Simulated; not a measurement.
Bi$_{2}$Pt: how the free axis answers a strain

Bi$_{2}$Pt, P-3m1, a = 4.027 Å, c = 5.606 Å. The structure is a Materials Project entry; whether it is the stable form wasn't checked. The program: PBEsol, PAW, 420 eV, Γ-centred 12×12×8 mesh on 3 atoms, Gaussian smearing 0.10 eV; no spin polarisation. Series: biaxial strain in the a-b plane, c and atoms relaxed; x is the strain in per cent. y is the change of c in per cent of 5.606 Å.

| x (%) | y (%) |
| --- | --- |
| -3.0 | ? |
| -2.0 | 2.65 |
| -1.0 | 1.33 |
| 0.0 | 0.00 |
| 1.0 | -1.43 |
| 2.0 | -2.84 |
| 3.0 | -4.13 |

Problem. Fit y = c1 x + c2 x² to the other rows, say what c1 measures, and predict the missing y.

Solution. Least squares on the rows shown. y = −1.359 x − 0.01172 x². With no stress along c, c1 = −2C13/C33 = -1.359. At x = -3.0 the fit asked for gives 3.97 %. The run gave 4.06 %, so the fit is 0.09 % too low, within twice the rms miss on the fitted rows (0.05 %).

Spin–orbit coupling is left out, which can shift energies with elements as heavy as these.

Wall times with 3 atoms in the input, where recorded: PBEsol single point, 11 s; PBEsol cell relaxation (6 runs), 59 to 79 s each. They ran on one thread (processor not recorded). Each time covers all that its run computed. The program was a development build.
